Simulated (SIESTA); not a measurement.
Crystal: Ac.

```
CELL_PARAMETERS angstrom
0.00000 2.65550 2.65550
2.65550 0.00000 2.65550
2.65550 2.65550 0.00000
ATOMIC_POSITIONS crystal
Ac 0.00000 0.00000 0.00000
```

- Program: SIESTA 5.4.2
- Task: relaxation of cell and atoms
- Functional: vdW-DF-C09
- Potentials or basis: unnamed-code NC actinides (PBE files)
- Basis: DZP (energy shift 0.003 Ry; two zetas on semicore shells)
- Grid cutoff: 800 Ry
- Energy shift: 0.003 Ry
- k mesh: 9 × 9 × 9
- Occupations: fermi-dirac, width 0.05 eV
- Spin: no spin polarisation

At the start: pressure 12.9 GPa; volume 37.45 Å³/atom.

Task: Where does the relaxation end?

Result: Over 6 steps the energy falls by 140.7 meV/atom and the volume is 42.28 Å³/atom (+12.9 %); space group Fm-3m (No. 225, to 0.05 Å).

The path:
```
step  energy change (eV)  largest force (eV/Å)  pressure (GPa)  volume (Å³)
   1              0.0000                0.0000           12.93        37.45
   2             -0.1374                0.0000           -2.47        42.63
   3             -0.1290                0.0000            5.11        41.66
   4             -0.1406                0.0000           -0.29        42.31
   5             -0.1407                0.0000            0.06        42.27
   6             -0.1407                0.0000            0.00        42.28
```

Final structure:
```cif
data_structure
_symmetry_space_group_name_H-M 'P 1'
_symmetry_Int_Tables_number 1
_cell_length_a 3.9103
_cell_length_b 3.9103
_cell_length_c 3.9103
_cell_angle_alpha 60.000
_cell_angle_beta 60.000
_cell_angle_gamma 60.000
_cell_volume 42.28
loop_
_atom_site_label
_atom_site_type_symbol
_atom_site_fract_x
_atom_site_fract_y
_atom_site_fract_z
_atom_site_occupancy
Ac1 Ac 0.00000 0.00000 0.00000 1
```

Caveat: short orbitals over semicore shells can move pressures by several GPa; the potentials were made for another functional, which shifts forces and pressure; the basis of atomic orbitals isn't converged, which shifts pressures, moduli and gaps.

The vdW-DF-C09 cell relaxation behind this took 6.4 min of wall time on one thread of Arm Neoverse V2. The host was shared, so the time is rough.
